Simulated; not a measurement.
HgSe:

```
Hg Se
1.0
     0.00000    3.03900    3.03900
     3.03900    0.00000    3.03900
     3.03900    3.03900    0.00000
Hg Se
1 1
Cartesian
  0.0000 0.0000 0.0000
  4.5585 4.5585 4.5585
```

Base run:

- Program: an electronic-structure code
- Functional: r2SCAN
- Potentials or basis: all-electron LAPW, scalar-relativistic
- Cutoff: 278 eV (chosen from the basis error)
- Basis error allowed: 0.001 eV/atom
- k mesh: 8 × 8 × 8
- Occupations: fermi-dirac, width 0.05 eV
- Spin: no spin polarisation

Its results: pressure 2.9 GPa.

Task: After a change of settings the same cell gave: pressure 4.7 GPa. Which change was it?
A. functional from r2SCAN to PBEsol
B. functional from r2SCAN to LDA
C. functional from r2SCAN to PBE; potentials or basis from all-electron LAPW, scalar-relativistic to all-electron PAW datasets made for the crystal
D. functional from r2SCAN to revPBE

Result: C.

The runs don't all hold the same shells in valence.

Cost: 7 timed runs behind this (inputs of 2 atoms) took 8.6 to 30 s of wall time each (median 23 s), on one thread of Arm Neoverse V1 or Intel Xeon Platinum 8488C (Sapphire Rapids). The hosts were shared, and the program was a development build.
